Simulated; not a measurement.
The system is TaF3.

```
Ta F
1.0
     3.90120    0.00000    0.00000
     0.00000    3.90120    0.00000
     0.00000    0.00000    3.90120
Ta F
1 3
Direct
  0.00000 0.00000 0.00000
  0.00000 0.00000 0.50000
  0.00000 0.50000 0.00000
  0.50000 0.00000 0.00000
```

A run of the program on this cell left the log below. Logs are shortened: lines on timing, memory, paths and dates and some standing lists are left out, and cuts for length are marked.

```text
Warning: RAYON_NUM_THREADS=2 ignored (pool sized by the plan → 2); use --threads N
zone centre: on kpoints.mp_grid the ground state, and the responses unless they are solved on pairs of k-points, stand on 64 of the mesh's 216 k-points, reduced under 8 symmetry operations, with k and −k counted as one. Each operation leaves every solved displacement unchanged or reverses it
Engine: dft, x86_64-unknown-linux-gnu
Pseudopotentials: kind: paw
Pseudopotential: Ta, paw, valence charge 13, recommended cutoff 420 eV (normal), Ta.paw
Pseudopotential: F, paw, valence charge 7, recommended cutoff 420 eV (normal), F.paw
Functional definition: PBE
  parameter kappa = 0.804
  parameter beta = 0.06672455060314922
  exchange = pbe_x(kappa = kappa, mu = beta*pi^2/3)
  correlation = pbe_c(beta = beta)
Crystal: 4 atoms, lattice volume = 59.374 Å³
Basis set: ecut = 420 eV, 1189 PW (Γ), exchange–correlation on 54×54×54 points (8 copies of the dense FFT grid, shifted against one another)
Bands: 21, of which v1, the nominal top of the filled ones, is band 17 counted from 1 (16 counted from 0)
Symmetry: 48 space group operations
k-points: 64 of 216 (irreducible under 8 space group operations)
Non-local potential: Ta, projectors of the file, l = 0: 3, l = 1: 2, l = 2: 2, l = 3: 1
Non-local potential: F, projectors of the file, l = 0: 2, l = 1: 2, l = 2: 1
PAW form: soft (Blöchl's): semilocal exchange-correlation on the pseudo side does not see the compensation charge
PAW one-centre angular grid: Ta, 590 points (default); XC on 64 Gauss nodes
PAW one-centre angular grid: F, 110 points (default); XC on 64 Gauss nodes
Initial density: superposition of atomic densities (neutral atoms: chi_scale 0, normalization atom), corrected by the library's trained network
Initial wavefunctions: pseudopotential atomic-orbital guess
Functional: x = pbe(κ = 0.804, μ = 0.2195149727645171), c = pbe(β = 0.06672455060314922)
SCF iter   1: F=—  HF=-12357.810959 eV  |F-HF|=—  |Δ(HF+E_count)|=         —  Δρ=2.59e-3  dr2=3.24e-3  ethr=1.77e-3  ⟨swp⟩=6.0  Hψ=6501  notcnv=0
preconditioner: auto → LDOS  [metal: Δε(μ)=0.037 eV  Ē_g=11.170 eV  σ=0.050 eV  W_gap=0.18  n_scr=18 (ndim 8)  ℏωp=21.6 eV  f_vac=0.260  D(μ)=2.98/eV (n_scr^D=26)  β→1.0]
SCF iter   2: F=—  HF=-12357.811593 eV  |F-HF|=—  |Δ(HF+E_count)|=   6.34e-4  Δρ=9.58e-4  dr2=4.92e-4  ethr=9.54e-6  ⟨swp⟩=2.4  Hψ=2865  notcnv=0
SCF iter   3: F=—  HF=-12357.811567 eV  |F-HF|=—  |Δ(HF+E_count)|=   2.67e-5  Δρ=6.89e-4  dr2=1.96e-4  ethr=1.45e-6  ⟨swp⟩=2.2  Hψ=2319  notcnv=0
SCF iter   4: F=—  HF=-12357.811525 eV  |F-HF|=—  |Δ(HF+E_count)|=   4.14e-5  Δρ=1.12e-4  dr2=6.16e-6  ethr=5.76e-7  ⟨swp⟩=2.0  Hψ=2024  notcnv=0
SCF iter   5: F=—  HF=-12357.811524 eV  |F-HF|=—  |Δ(HF+E_count)|=   1.33e-6  Δρ=1.23e-5  dr2=3.63e-8  ethr=1.81e-8  ⟨swp⟩=2.0  Hψ=2382  notcnv=0
SCF iter   6: F=—  HF=-12357.811525 eV  |F-HF|=—  |Δ(HF+E_count)|=   7.00e-7  Δρ=2.00e-6  dr2=1.95e-9  ethr=1.07e-10  ⟨swp⟩=2.1  Hψ=2486  notcnv=0
SCF iter   7: F=—  HF=-12357.811525 eV  |F-HF|=—  |Δ(HF+E_count)|=  7.69e-10  Δρ=2.69e-7  dr2=1.91e-11  ethr=5.75e-12  ⟨swp⟩=2.0  Hψ=2383  notcnv=0
SCF iter   8: F=-12357.811525 eV  HF=-12357.811525 eV  |F-HF|=0.00e0  |Δ(HF+E_count)|=  2.91e-11  Δρ=2.19e-8  dr2=2.70e-13  ethr=1.00e-12  ⟨swp⟩=5.4  Hψ=5687  notcnv=0
the search or the solves at the SCF's close seem to have found levels that the self-consistency loop had missed (the run counts 3). By its estimate they hold under 1e-12 electrons; where the run keeps them, the occupations were computed again with them
SCF 1 converged in 8 iterations: F = -12357.811525 eV  dr2 = 2.70e-13
  greatest PAW one-centre occupation: 0.999 electrons in one spin orbital (limit 2), on the Ta atom at site 0 (counted from 0), in its partial waves of l = 0
DFPT response loops at Γ: preconditioner auto → none (partly filled bands, converged f_vac=0.265); β = 0.50; Broyden in place of MSR1
SCF converged after 8 iterations
Free energy (F): -12357.811525 eV
Harris-Foulkes:  -12357.811525 eV  (|F-HF|=0.00e0)
Internal energy: -12357.788653 eV  (E = F + TS)
E sigma→0 (E₀):  -12357.800089 eV
Entropy (-TS):   -0.022872 eV (-5.718 meV/atom)
Fermi energy:    10.277808 eV
--- Per-component energies (eV) ---
  E_band       = -371.253048
  E_kinetic    = 998.306408
  E_local      = -3352.283345  (includes V_loc(G=0)·N_el)
  E_nonlocal   = 237.558610
  E_hartree    = 1285.302835
  E_xc         = -458.050907
  E_vxc        = -511.108289  (∫ρ·V_xc dr)
  E_paw        = -9001.205063  (= ΣΔE_a)
  E_vpaw       = -314.338065  (= ΣTr[D̂ρ^β])
  E_aug_tail   = 0.005988  (compensation charges beyond the density's cutoff)
  E_ewald      = -2067.423180
  E_smearing   = -0.022872  (= −TS)
  E_closure    = 0.000000  (closes the sum)
  Σ components = -12357.811525   (vs F -12357.811525, Δ=0.00e0)
--- Band table (eV; the first three rows and the last of 64) ---
  k-point 0: bands = ["-59.9145", "-26.7851", "-26.7851", "-26.7851", "-18.8643", "-18.5651", "-18.5651", "0.0539", "0.0539", "0.0539", "0.9691", "0.9691", "0.9691", "1.0193", "1.0193", "1.0193", "9.0001", "9.0001", "9.0001", "9.7439", "12.8696"]
  k-point 1: bands = ["-59.9141", "-26.8863", "-26.7835", "-26.7835", "-18.7976", "-18.5634", "-18.3281", "-0.4715", "0.0646", "0.0646", "0.6525", "0.8104", "0.8104", "0.9353", "1.0062", "1.0062", "9.0215", "9.3971", "9.3971", "10.1544", "12.9021"]
  k-point 2: bands = ["-59.9133", "-27.0756", "-26.7805", "-26.7805", "-18.7635", "-18.5601", "-17.7355", "-1.7886", "0.1031", "0.1031", "0.3774", "0.4778", "0.4778", "0.8669", "1.0090", "1.0090", "9.0650", "10.1958", "10.1958", "11.1733", "12.9637"]
  k-point 63: bands = ["-59.9100", "-27.1506", "-27.1506", "-27.1506", "-17.4029", "-17.4029", "-17.4029", "-2.4295", "-2.4295", "-2.3839", "-1.1301", "-1.1301", "-1.1301", "1.6268", "1.6268", "1.6268", "12.0090", "12.0090", "12.0090", "13.8953", "17.7264"]
--- Phonons (Γ-DFPT): 3 representative perturbations + reference, on 64 of 216 k-points (Σ response iterations 9) ---
  k mesh reduced under 8 symmetry operations, with k and −k counted as one. Each operation leaves every solved displacement unchanged or reverses it
  ASR residual: 1.255e-3 → 0.000e0 eV/Å²; symmetrization residual: 2.753e-6 eV/Å²
  ASR residual per site (eV/Å²): 1.25e-3 6.86e-4 6.86e-4 6.86e-4
  Γ frequencies (cm⁻¹): 0.00 0.00 0.00 205.12 205.12 205.12 237.88 237.88 237.88 750.44 750.44 750.44
  non-analytic LO–TO correction: not included (Born effective charges unavailable; polar crystals: no LO–TO splitting at Γ)
```

Q: Write the input and the command behind it.

A: Phonons with PBE, no spin polarisation. The files as run (others can give the same):

input.yaml
```yaml
crystal:
  lattice:
    - [3.9012, 0.0, 0.0]
    - [0.0, 3.9012, 0.0]
    - [0.0, 0.0, 3.9012]
  atoms:
    - { symbol: Ta, position: [0.0, 0.0, 0.0] }
    - { symbol: F, position: [0.0, 0.0, 0.5] }
    - { symbol: F, position: [0.0, 0.5, 0.0] }
    - { symbol: F, position: [0.5, 0.0, 0.0] }
hamiltonian:
  xc: pbe
  pseudopotentials: { kind: paw }
kpoints:
  mp_grid: { grid: [6, 6, 6] }
scf:
  occupations: { method: fermi_dirac, width: 0.05 }
phonons:
  method: dfpt
```

Potentials or basis: built-in PAW.
Command:
```sh
$ dft run input.yaml --threads 2 --pin off --max-ram 5632MiB --backend cpu --events-out ev --progress --plain --runs-dir out
```
